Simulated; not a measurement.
**What a change of settings does to a run on SnPd₃**

The geometry is COD entry 9004160, unchecked; take it as a test cell.

First run: DFT, PBE, all-electron LAPW, scalar-relativistic.

Command: `dft run input.yaml --threads 1 --pin off --max-ram 4096MiB --backend cpu --events-out ev --progress --plain --runs-dir out` The run took 120 s on 1 thread of Arm Neoverse V1 (shared host), peak memory 0.58 GiB.

```yaml
crystal:
  lattice:
    - [3.967, 0.0, 0.0]
    - [0.0, 3.967, 0.0]
    - [0.0, 0.0, 3.967]
  atoms:
    - { symbol: Sn, position: [0.0, 0.0, 0.0] }
    - { symbol: Pd, position: [0.5, 0.5, 0.0] }
    - { symbol: Pd, position: [0.0, 0.5, 0.5] }
    - { symbol: Pd, position: [0.5, 0.0, 0.5] }
kpoints:
  mp_grid: { grid: [8, 8, 8] }
  band_path:
    path:
      - [0.0, 0.0, 0.0]
      - [0.0, 0.5, 0.0]
      - [0.5, 0.5, 0.0]
      - [0.0, 0.0, 0.0]
      - [0.5, 0.5, 0.5]
      - [0.0, 0.5, 0.0]
      - [0.5, 0.5, 0.5]
      - [0.5, 0.5, 0.0]
    npoints: 14
scf:
  occupations: { method: fermi_dirac, width: 0.05 }
hamiltonian:
  xc: pbe
  pseudopotentials: { kind: all_electron, lapw: { basis_error: 0.001 } }
output:
  forces: true
  stress: true
  eigenvalues: true
  populations: true
  dos: { projected: true, de: 0.2, e_range: [-14, 8] }
```

Result: converged; pressure 9.35 GPa; no gap on the k mesh; 10 SCF iterations.

Spin polarisation is left out, and whether a magnetic state lies lower isn't shown here.

Spin–orbit coupling is left out, though it moves levels of the heavy atoms by tenths of an eV or more.

The input is then changed:

```diff
@@ -24,7 +24,9 @@
 scf:
   occupations: { method: fermi_dirac, width: 0.05 }
+  algorithm: density_mixing
 hamiltonian:
   xc: pbe
   pseudopotentials: { kind: all_electron, lapw: { basis_error: 0.001 } }
+  hubbard: { sites: [{ species: Pd, l: d, u_eff: 8.0 }], double_counting: amf }
 output:
   forces: true
@@ -32,4 +34,3 @@
   eigenvalues: true
   populations: true
-  dos: { projected: true, de: 0.2, e_range: [-14, 8] }
```

(1) Predict the outcome of the changed run.

## Answers

(1) It converged; pressure 9.39 GPa; no gap on the k mesh; 10 SCF iterations.
